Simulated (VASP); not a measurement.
The system is Mg3Fe.

```
Fe Mg
1.0
     2.93339    0.00000    0.00000
     0.00000    4.66957    0.00000
     0.00000    0.00000    5.14882
Fe Mg
1 3
Direct
  0.00000 0.00000 0.15881
  0.00000 0.50000 0.85784
  0.50000 0.50000 0.32017
  0.50000 0.00000 0.66317
```

The cell comes from a database or a generator and needn't be the stable form of this composition.

| Property | Result |
| --- | --- |
| Program | VASP 6.6.1 |
| Task | relaxation of cell and atoms |
| Functional | PBE |
| Potentials or basis | VASP PAW PBE potentials, release 64 (Fe, Mg) |
| Cutoff | 600 eV |
| k mesh | 7 × 5 × 4 |
| Occupations | fermi-dirac, width 0.05 eV |
| Spin | collinear spin, ferromagnetic start |
| Starting moments | [3.0, 0.0, 0.0, 0.0] μB |
| Hubbard terms | Fe d U = 6 eV |

At the start: pressure 8.4 GPa; volume 17.63 Å³/atom.

Question: How do energy, volume and symmetry change on relaxing?

Answer: Over 13 steps the energy falls by 69.8 meV/atom and the volume is 20.33 Å³/atom (+15.3 %); space group Pmm2 (No. 25, to 0.05 Å); moment 3.10 μB per cell.

The path:
```tsv
step	energy change (eV)	largest force (eV/Å)	pressure (GPa)	volume (Å³)
1	0.0000	0.5708	8.41	70.53
2	-0.2707	0.2040	0.52	80.40
3	-0.2733	0.1705	-0.19	81.72
4	-0.2733	0.1760	-0.04	81.48
5	-0.2758	0.1280	0.00	81.33
6	-0.2783	0.0363	0.14	81.03
7	-0.2783	0.0318	0.14	80.98
8	-0.2788	0.0275	0.00	81.28
9	-0.2788	0.0278	-0.07	81.41
10	-0.2790	0.0196	-0.04	81.33
11	-0.2791	0.0211	0.06	81.16
12	-0.2793	0.0172	0.05	81.20
13	-0.2794	0.0095	-0.01	81.33
```

Final structure:
```
Fe Mg
1.0
     3.06492    0.00000    0.00000
     0.00000    4.96043    0.00000
     0.00000    0.00000    5.34921
Fe Mg
1 3
Direct
  0.00000 0.00000 0.16692
  0.00000 0.50000 0.84341
  0.50000 0.50000 0.32650
  0.50000 0.00000 0.66317
```

Caveat: the volume moved by over 15 % at a fixed basis, so the end points are rough; the U is typed as a test and isn't derived for this compound.

Cost: the PBE+U cell relaxation behind this (4 atoms in its input) took 11 min on one MPI rank of Intel Xeon Platinum 8375C (Ice Lake). Command: `mpirun -np 1 vasp_std > vasp.out`. The host was shared with other jobs, which can slow a run.
